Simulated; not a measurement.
**TiSe: equation of state with LDA**

Crystal: TiSe.

```xyz
4
Lattice="4.1784 0.0000 0.0000 0.0000 4.1784 0.0000 0.0000 0.0000 5.9844" Properties=species:S:1:pos:R:3 pbc="T T T"
Se    0.0000    2.0892    4.5515
Se    2.0892    0.0000    1.4329
Ti    0.0000    0.0000    0.0000
Ti    2.0892    2.0892    0.0000
```

The cell comes from a database or a generator and needn't be the stable form of this composition.

```
Program             : unnamed code
Task                : equation of state
Functional          : LDA
Potentials or basis : built-in PAW
Cutoff              : 420 eV
Density cutoff      : 1680 eV
k mesh              : 7 × 7 × 5
Occupations         : fermi-dirac, width 0.05 eV
Spin                : no spin polarisation
```

The equilibrium volume is 24.32 Å³/atom (rough: see the caveat) and the bulk modulus at fixed shape and positions is 81 GPa (rough).

Energy against volume, from the lowest point:
```tsv
volume (Å³/atom)	energy (meV/atom)
24.553	0.00
25.075	5.02
25.598	14.83
26.120	28.93
26.642	46.83
27.165	68.14
27.687	92.48
```

All runs of the series together: 47 s on 2 threads of Intel(R) Xeon(R) Processor @ 2.50GHz (Skylake/Cascade Lake), with other jobs on the host.

Caveat: the minimum lies near or beyond the end of the volumes run; the cell was scaled at fixed shape and fractional positions, which overstates the stiffness of a crystal with free parameters, most of all of layers and chains.
